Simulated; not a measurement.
# Ba2N (R-3m): further runs, part 2 of 2

Earlier steps stand in the parts before.

## 3. Band structure, PBEsol, spin-orbit coupling, no magnetisation

Contents of input.yaml:

```yaml
crystal:
  lattice:
    - [2.0145, 1.1630721173, 7.475]
    - [-2.0145, 1.1630721173, 7.475]
    - [0.0, -2.3261442346, 7.475]
  atoms:
    - { symbol: Ba, position: [0.73353, 0.73353, 0.73353] }
    - { symbol: Ba, position: [0.26647, 0.26647, 0.26647] }
    - { symbol: "N", position: [0.0, 0.0, 0.0] }
hamiltonian:
  xc: pbesol
  pseudopotentials: { kind: paw_fr }
magnetization:
  noncollinear: true
  spin_orbit: true
kpoints:
  mp_grid: { grid: [8, 8, 8] }
  band_path:
    path:
      - [[0.0, 0.0, 0.0], [0.5, 0.0, 0.0], [0.5, 0.1828065219, -0.1828065219]]
      - [[0.8171934781, 0.5, 0.1828065219], [0.5, 0.5, 0.5], [0.0, 0.0, 0.0], [0.341403261, 0.0, -0.341403261]]
      - [[0.658596739, 0.341403261, 0.0], [0.5, 0.5, 0.0], [0.658596739, 0.658596739, 0.1828065219], [0.5, 0.5, 0.5]]
      - [[0.5, 0.0, 0.0], [0.8171934781, 0.341403261, 0.341403261]]
    npoints: 14
scf:
  occupations: { method: fermi_dirac, width: 0.05 }
  n_extra_bands: 7
output:
  forces: true
  stress: true
  eigenvalues: true
  fatbands: false
```

Potentials or basis: built-in PAW.

The run is started by

```
> dft run input.yaml --threads 2 --pin off --max-ram 5632MiB --backend cpu --events-out ev --progress --plain --runs-dir out
```

What it wrote:

```text
Warning: RAYON_NUM_THREADS=2 ignored (pool sized by the plan → 2); use --threads N
basis.fft_grid_basis auto: the FFT boxes are laid along the combinations [[1, 0, -1], [0, 1, -1], [0, 0, 1]] of the cell's own vectors, 4.029, 4.029 and 7.829 Å long. The dense box has 27×27×54 points. Along the cell's own vectors, as sized, it would have 54×54×54, 4.00 times as many. Of the 12 symmetry operations that the crystal satisfies within crystal.symmetry.tolerance (time reversal apart; of a slab, those that keep its plane) the dense box along the cell's own vectors carries 12, and the one as laid loses 8 of those. basis.fft_grid_basis: typed keeps the cell's own vectors: state it where this run's energies or levels are differenced outside the engine with another run's, or held beside a run that keeps those vectors.
scf.n_extra_bands = 7 over 25 filled bands (N_el = 25.0): the run solves 32 bands
Engine: dft, x86_64-unknown-linux-gnu
Pseudopotentials: kind: paw_fr
Pseudopotential: Ba, paw_fr, valence charge 10, recommended cutoff 420 eV (normal), Ba.paw#standard-fr
Pseudopotential: N, paw_fr, valence charge 5, recommended cutoff 420 eV (normal), N.paw#standard-fr
Functional definition: PBEsol
  exchange = pbesol_x
  correlation = pbesol_c
non-collinear run that drives no moment, with spin-orbit: no starting moment large enough to seed its density (crystal.atoms[].spin), no starting occupations that ask for one, no magnetisation constraint and no magnetic field, so the semilocal B_xc is pinned to zero
Crystal: 3 atoms, lattice volume = 105.084 Å³
Basis set: ecut = 420 eV, 2047 PW (Γ), FFT grids on a1−a3, a2−a3, a3, exchange–correlation on 54×54×108 points (8 copies of the dense FFT grid, shifted against one another)
Bands: 32, of which v1, the nominal top of the filled ones, is band 25 counted from 1 (24 counted from 0)
Symmetry: 12 space group operations + 12 with time reversal
Magnetic group: BNS 166.98 (UNI 1328), of the structure as read, at distance tolerance 4.7e-5 Å
k-points: 65 of 512
Projection manifold: j_resolved (fully-relativistic pseudo-atomic orbitals)
Non-local potential: Ba, projectors of the file, l = 0: 3, l = 1: 4, l = 2: 4, l = 3: 4
Non-local potential: N, projectors of the file, l = 0: 2, l = 1: 4, l = 2: 2
PAW form: soft (Blöchl's): semilocal exchange-correlation on the pseudo side does not see the compensation charge
PAW frozen core: Ba, regenerated for the run's functional, and the local potential with it (the file was generated under x = pbe(κ = 0.804, μ = 0.2195149727645171), c = pbe(β = 0.06672455060314922))
PAW frozen core: N, regenerated for the run's functional, and the local potential with it (the file was generated under x = pbe(κ = 0.804, μ = 0.2195149727645171), c = pbe(β = 0.06672455060314922))
PAW one-centre angular grid: Ba, 194 points (default); XC on 64 Gauss nodes
PAW one-centre angular grid: N, 110 points (default); XC on 64 Gauss nodes
Initial density: superposition of atomic densities (chi_scale 0.1, normalization cell, long waves kept (reshape's long-wave potential 0.29 eV rms))
Initial wavefunctions: pseudopotential atomic-orbital guess
Functional: x = pbesol(κ = 0.804, μ = 0.12345679012345678), c = pbesol(β = 0.046)
SCF iter   1: F=—  HF=-12114.853757 eV  |F-HF|=—  |Δ(HF+E_count)|=         —  Δρ=3.67e-2  dr2=1.31e0  dr2_m=0.00e0 (ungated)  ethr=3.10e-3  |M|=0.00e0 ∫|m|=0.00e0 μB  |m|>n=0.0e0 m-floor=0.0e0 τ_xc=0.0e0  β_m=0.30  ⟨swp⟩=12.3  Hψ=7307  notcnv=0
preconditioner: auto → Kerker (q_TF=auto, 2.148 Å⁻¹)  [metal: Δε(μ)=0.011 eV  Ē_g=10.774 eV  σ=0.050 eV  W_gap=0.06  n_scr=22 (ndim 8)  ℏωp=16.6 eV  f_vac=0.000  D(μ)=3.05/eV (n_scr^D=28)]
spin=Noncollinear: Kerker preconditioning applied to the charge; magnetization (m_x, m_y, m_z) channels mix plain (no charge-response kernel on spin).
SCF iter   2: F=—  HF=-12114.684999 eV  |F-HF|=—  |Δ(HF+E_count)|=   1.69e-1  Δρ=1.83e-2  dr2=5.29e-1  dr2_m=0.00e0 (ungated)  ethr=3.10e-3  |M|=0.00e0 ∫|m|=0.00e0 μB  |m|>n=0.0e0 m-floor=0.0e0 τ_xc=0.0e0  β_m=0.42  ⟨swp⟩=2.0  Hψ=1741  notcnv=0
SCF iter   3: F=—  HF=-12114.636203 eV  |F-HF|=—  |Δ(HF+E_count)|=   4.88e-2  Δρ=1.12e-2  dr2=2.82e-1  dr2_m=0.00e0 (ungated)  ethr=2.12e-3  |M|=0.00e0 ∫|m|=0.00e0 μB  |m|>n=0.0e0 m-floor=0.0e0 τ_xc=0.0e0  β_m=0.71  ⟨swp⟩=1.5  Hψ=1093  notcnv=0
SCF iter   4: F=—  HF=-12114.597704 eV  |F-HF|=—  |Δ(HF+E_count)|=   3.85e-2  Δρ=2.38e-3  dr2=1.65e-2  dr2_m=0.00e0 (ungated)  ethr=1.13e-3  |M|=0.00e0 ∫|m|=0.00e0 μB  |m|>n=0.0e0 m-floor=0.0e0 τ_xc=0.0e0  β_m=0.86  ⟨swp⟩=3.4  Hψ=1804  notcnv=0
SCF iter   5: F=—  HF=-12114.598186 eV  |F-HF|=—  |Δ(HF+E_count)|=   4.82e-4  Δρ=6.63e-4  dr2=6.17e-4  dr2_m=0.00e0 (ungated)  ethr=6.60e-5  |M|=0.00e0 ∫|m|=0.00e0 μB  |m|>n=0.0e0 m-floor=0.0e0 τ_xc=0.0e0  β_m=0.93  ⟨swp⟩=3.0  Hψ=1977  notcnv=0  defer=4
SCF iter   6: F=—  HF=-12114.598210 eV  |F-HF|=—  |Δ(HF+E_count)|=   2.41e-5  Δρ=1.17e-4  dr2=2.72e-5  dr2_m=0.00e0 (ungated)  ethr=2.47e-6  |M|=0.00e0 ∫|m|=0.00e0 μB  |m|>n=0.0e0 m-floor=0.0e0 τ_xc=0.0e0  β_m=0.96  ⟨swp⟩=2.1  Hψ=1331  notcnv=0  defer=4
SCF iter   7: F=—  HF=-12114.598214 eV  |F-HF|=—  |Δ(HF+E_count)|=   4.46e-6  Δρ=3.24e-5  dr2=1.82e-6  dr2_m=0.00e0 (ungated)  ethr=1.09e-7  |M|=0.00e0 ∫|m|=0.00e0 μB  |m|>n=0.0e0 m-floor=0.0e0 τ_xc=0.0e0  β_m=0.98  ⟨swp⟩=2.8  Hψ=1809  notcnv=0  defer=4
SCF iter   8: F=—  HF=-12114.598215 eV  |F-HF|=—  |Δ(HF+E_count)|=   3.34e-7  Δρ=1.01e-5  dr2=1.86e-7  dr2_m=0.00e0 (ungated)  ethr=7.29e-9  |M|=0.00e0 ∫|m|=0.00e0 μB  |m|>n=0.0e0 m-floor=0.0e0 τ_xc=0.0e0  β_m=0.99  ⟨swp⟩=2.5  Hψ=1598  notcnv=0  defer=4
SCF iter   9: F=-12114.598215 eV  HF=-12114.598215 eV  |F-HF|=1.68e-9  |Δ(HF+E_count)|=   5.06e-8  Δρ=2.05e-6  dr2=5.96e-9  dr2_m=0.00e0 (ungated)  ethr=4.00e-10  |M|=0.00e0 ∫|m|=0.00e0 μB  |m|>n=0.0e0 m-floor=0.0e0 τ_xc=0.0e0  ⟨swp⟩=6.1  Hψ=4790  notcnv=0
SCF 1 converged in 9 iterations: F = -12114.598215 eV  dr2 = 5.96e-9
NSCF: frozen V_eff on 130 k-points
SCF converged after 9 iterations
Magnetization: |M| = 0.0000 μB,  M = (+0.0000, +0.0000, +0.0000) μB
Absolute magnetization: 0.0000 μB (∫|m|)
  site 0: m = (+0.0000, +0.0000, +0.0000) μB, |m| = 0.0000 μB  (R = 1.14 Å)
  site 1: m = (+0.0000, +0.0000, +0.0000) μB, |m| = 0.0000 μB  (R = 1.14 Å)
  site 2: m = (+0.0000, +0.0000, +0.0000) μB, |m| = 0.0000 μB  (R = 1.14 Å)
Free energy (F): -12114.598215 eV
Harris-Foulkes:  -12114.598215 eV  (|F-HF|=1.68e-9)
Internal energy: -12114.579612 eV  (E = F + TS)
E sigma→0 (E₀):  -12114.588913 eV
Entropy (-TS):   -0.018603 eV (-6.201 meV/atom)
Fermi energy:    7.689037 eV
--- Per-component energies (eV) ---
  E_band       = -114.892319
  E_kinetic    = 464.189160
  E_local      = -1204.373893  (includes V_loc(G=0)·N_el)
  E_nonlocal   = 162.865036
  E_hartree    = 450.724044
  E_xc         = -392.671301
  E_vxc        = -346.442058  (∫ρ·V_xc dr)
  E_paw        = -10411.608754  (= ΣΔE_a)
  E_vpaw       = -92.579454  (= ΣTr[D̂ρ^β])
  E_aug_tail   = 0.000082  (compensation charges beyond the density's cutoff)
  E_ewald      = -1184.036579
  E_core_change = 0.332593  (= ΣΔE_core)
  E_smearing   = -0.018603  (= −TS)
  E_closure    = -0.000000  (closes the sum)
  Σ components = -12114.598215   (vs F -12114.598215, Δ=0.00e0)
--- Forces (eV/Å), atoms counted from 1 ---
  atom   1  Ba    -0.00000000    -0.00000000    -0.34813882
  atom   2  Ba    -0.00000000     0.00000000     0.34813882
  atom   3  N      0.00000000     0.00000000     0.00000000
  max |Σ_I F_I| component: 8.67e-19 eV/Å
--- Stress (GPa, compression-positive) ---
       -1.963310       0.000000      -0.000000
        0.000000      -1.963310      -0.000000
       -0.000000       0.000000      -1.467139
  P = ⅓ Tr σ = -1.7979 GPa (-17.979 kbar)
--- Band table (eV; the first three rows and the last of 65) ---
  k-point 0: bands = ["-20.3968", "-20.3968", "-20.2366", "-20.2366", "-7.3287", "-7.3287", "-6.5931", "-6.5931", "-5.6400", "-5.6400", "-4.5712", "-4.5712", "-4.4894", "-4.4894", "-4.4521", "-4.4521", "-3.2908", "-3.2908", "4.9059", "4.9059", "5.7399", "5.7399", "5.7559", "5.7559", "6.1620", "6.1620", "9.3754", "9.3754", "9.6012", "9.6012", "10.0850", "10.0850"]
  k-point 1: bands = ["-20.3754", "-20.3754", "-20.2264", "-20.2264", "-7.3214", "-7.3214", "-6.6757", "-6.6757", "-5.6755", "-5.6755", "-4.7221", "-4.7221", "-4.6157", "-4.6157", "-4.4844", "-4.4844", "-3.2006", "-3.2006", "5.1497", "5.1497", "5.4663", "5.4663", "5.8169", "5.8169", "6.7278", "6.7278", "9.0770", "9.0770", "9.5773", "9.5773", "9.9315", "9.9315"]
  k-point 2: bands = ["-20.3214", "-20.3214", "-20.2033", "-20.2033", "-7.3324", "-7.3324", "-6.8854", "-6.8854", "-5.7310", "-5.7310", "-5.0376", "-5.0376", "-4.8128", "-4.8128", "-4.5294", "-4.5294", "-3.1502", "-3.1502", "5.3055", "5.3055", "5.8061", "5.8061", "5.9601", "5.9601", "7.2388", "7.2388", "8.5037", "8.5037", "9.4513", "9.4513", "10.0691", "10.0691"]
  k-point 64: bands = ["-20.3924", "-20.3924", "-20.2413", "-20.2413", "-7.2883", "-7.2883", "-6.6237", "-6.6237", "-5.6260", "-5.6260", "-4.5794", "-4.5794", "-4.5662", "-4.5662", "-4.4574", "-4.4574", "-3.2288", "-3.2288", "4.7917", "4.7917", "5.7448", "5.7448", "5.7623", "5.7623", "7.0063", "7.0063", "8.0250", "8.0250", "9.8248", "9.8248", "10.1495", "10.1495"]
```

Wall time 54 s (2 threads of Intel Xeon Platinum 8488C (Sapphire Rapids), shared host); peak memory 0.76 GiB.

What came out:

| Property | Result |
| --- | --- |
| Free energy | -12114.5982 eV |
| Pressure | -1.8 GPa |
| Largest force | 0.348 eV/Å |
| Band gap on the k mesh | none (metal or under the smearing width) |

Forces on the atoms (eV/Å):
```
Ba   0.000  0.000 -0.348
Ba   0.000  0.000  0.348
N    0.000  0.000  0.000
```

Stress tensor (GPa, compression positive):
```
-1.96  0.00  0.00
 0.00 -1.96  0.00
 0.00  0.00 -1.47
```

Levels at the corners of the path, in eV from the Fermi level:
| point | band 24 | band 25 | band 26 | band 27 | band 28 | band 29 |
| --- | --- | --- | --- | --- | --- | --- |
| Γ | -1.93 | -1.53 | -1.53 | 1.69 | 1.69 | 1.91 |
| L | -1.49 | 0.13 | 0.13 | 0.73 | 0.73 | 1.34 |
| B1 | -1.47 | 0.89 | 0.89 | 0.94 | 0.94 | 1.31 |
| B | -1.47 | 0.89 | 0.89 | 0.94 | 0.94 | 1.31 |
| Z | -1.93 | -0.68 | -0.68 | 0.34 | 0.34 | 2.14 |
| Γ | -1.93 | -1.53 | -1.53 | 1.69 | 1.69 | 1.91 |
| X | -1.46 | 0.83 | 0.83 | 1.01 | 1.01 | 1.31 |
| Q | -1.46 | 0.83 | 0.83 | 1.01 | 1.01 | 1.31 |
| F | -1.52 | -0.09 | -0.09 | 0.51 | 0.51 | 1.35 |
| P1 | -1.52 | -0.02 | -0.02 | 0.53 | 0.53 | 1.30 |
| Z | -1.93 | -0.68 | -0.68 | 0.34 | 0.34 | 2.14 |
| L | -1.49 | 0.13 | 0.13 | 0.73 | 0.73 | 1.34 |
| P | -1.52 | -0.02 | -0.02 | 0.53 | 0.53 | 1.30 |

Caveat: the PAW data sets come from PBE, with cores solved anew for the run's functional, which leaves a small shift of forces and pressure.
